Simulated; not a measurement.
Space group Pm-3m (No. 221). a = 5.675 Å, b = 5.675 Å, c = 5.675 Å, α = 90.00°, β = 90.00°, γ = 90.00°
```json
{"atom": "Cs", "site": "1a", "symmetry": "m-3m", "x": "0.0000", "y": "0.0000", "z": "0.0000"}
{"atom": "Hg", "site": "1b", "symmetry": "m-3m", "x": "0.5000", "y": "0.5000", "z": "0.5000"}
{"atom": "Br", "site": "3c", "symmetry": "4/mm.m", "x": "0.0000", "y": "0.5000", "z": "0.5000"}
```

Equation of state of this CsHgBr3 structure (not necessarily the ground state), with shape and atoms relaxed at each volume where symmetry leaves them free. It has no gap at any of these volumes. Level of theory: DFT PBE, scalar-relativistic, plane waves, PAW.

Plane waves to 420 eV, a k mesh through Γ of 6×6×6 on the computed 5-atom cell and Gaussian smearing (0.10 eV); no spin polarisation.

| V (Å³/atom) | E − E(largest V) (meV/atom) | P (GPa) |
| --- | --- | --- |
| 32.169 | 27.99 | 4.11 |
| 33.266 | 4.53 | 2.78 |
| 34.363 | -10.61 | 1.68 |
| 35.460 | -18.85 | 0.76 |
| 36.556 | -21.37 | 0.00 |
| 37.653 | -19.16 | -0.62 |
| 38.750 | -13.04 | -1.14 |
| 40.212 | 0.00 | -1.69 |

**Question.** Fit a third-order Birch–Murnaghan equation to E(V).

**Answer.** V0 = 36.56 Å³/atom, B0 = 23 GPa, B0' = 5.3.

Spin-orbit coupling is left out, which matters for the bands of heavy elements.

Symmetry holds off the tilts and polar distortions that many cubic perovskites undergo.

Wall time of the runs with 5 atoms in the input, where recorded: PBE single point (7 runs), 4.8 to 5.5 s each; PBE cell relaxation, 29 s. They ran on one thread of Arm Neoverse V2. Launch command: `dft run input.yaml --threads 1 --pin off --max-ram 2560MiB --backend cpu --events-out ev --progress --plain --runs-dir out`. Each time covers all that its run computed. The hosts were shared, so the times are rough. The program was a development build.
